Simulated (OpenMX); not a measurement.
## CrN in OpenMX: convergence with ElectronicTemperature

Input of the first run (ElectronicTemperature 3000 K); the others differ in this setting and in those tied to it:

CrN.dat

```
System.CurrrentDirectory             ./
System.Name                          CrN
DATA.PATH                            ./DFT_DATA13
level.of.stdout                      1
level.of.fileout                     0
Species.Number                       2
<Definition.of.Atomic.Species
  Cr  Cr6.0-s2p2d1           Cr_CA13
  N   N6.0-s2p2              N_CA13
Definition.of.Atomic.Species>

Atoms.Number                         2
Atoms.SpeciesAndCoordinates.Unit     AU
<Atoms.SpeciesAndCoordinates
    1  Cr    0.2572446076   -0.1091100794   -0.2505147601   8.500  5.500
    2  N    -0.1409192989   -0.0560209376    6.6330095155   2.500  2.500
Atoms.SpeciesAndCoordinates>

Atoms.UnitVectors.Unit               AU
<Atoms.UnitVectors
     2.8432358596    1.6415429888    4.3088194031
    -2.8432358596    1.6415429888    4.3088194031
     0.0000000000   -3.2830859776    4.3088194031
Atoms.UnitVectors>

scf.XcType                           LSDA-CA
scf.SpinPolarization                 on
scf.ElectronicTemperature            3000.0
scf.energycutoff                     400.0
scf.maxIter                          160
scf.EigenvalueSolver                 band
scf.Kgrid                            9 9 9
scf.Mixing.Type                      rmm-diisk
scf.Init.Mixing.Weight               0.01
scf.Min.Mixing.Weight                0.001
scf.Max.Mixing.Weight                0.2
scf.Mixing.History                   40
scf.Mixing.StartPulay                15
scf.criterion                        1.0e-8
scf.stress.tensor                    on
MD.Type                              nomd
```

Potentials or basis: OpenMX 2013 LDA set, Cr6.0-s2p2d1, N6.0-s2p2, grid cutoff 400 Ry.

Run with:

```console
$ openmx CrN.dat -nt 1 > CrN.std
```

The cell isn't the ideal one: atoms moved at random, drawn with an rms of 0.15 Å.

The cell comes from a database or a generator and needn't be the stable form of this composition.

Hardware: 1 thread of Arm Neoverse V1 (shared host).

| ElectronicTemperature | energy less the tightest run, at zero smearing (meV/atom) | pressure (GPa) | largest force (eV/Å) | largest site moment (μB) | SCF cycles | CPU time (s) | peak memory (GiB) |
| --- | --- | --- | --- | --- | --- | --- | --- |
| 3000 K | 3.83 | -12.33 | 1.675 | 1.01 | 36 | 96 | 0.4 |
| 2000 K | 0.56 | -11.37 | 1.764 | 1.43 | 34 | 92 | 0.4 |
| 1200 K | -0.10 | -11.08 | 1.807 | 1.57 | 33 | 89 | 0.4 |
| 800 K | -0.17 | -11.04 | 1.820 | 1.61 | 34 | 91 | 0.4 |
| 500 K | -0.10 | -11.00 | 1.827 | 1.62 | 34 | 90 | 0.4 |
| 300 K | -0.02 | -10.88 | 1.838 | 1.64 | 35 | 91 | 0.4 |
| 150 K | 0.00 | -10.70 | 1.861 | 1.66 | 37 | 95 | 0.4 |
| 75 K | 0.00 | -10.59 | 1.875 | 1.67 | 41 | 100 | 0.4 |

Against the tightest run, the energy stays within 1 meV/atom from 2000 K on; the largest site moment stays within 0.02 μB from 150 K on. Not settled before the last step: the pressure (to 0.1 GPa), the largest force (to 0.005 eV/Å). The tightest run that finished is the yardstick and may itself not be fully converged.

Caveat, for the tightest run too: the transition metal has a single d function, too few for pressures, volumes and moments; the basis of atomic orbitals isn't converged, which shifts pressures, moduli and gaps; a cell with one magnetic atom can't hold antiferromagnetic order, which such compounds often take.
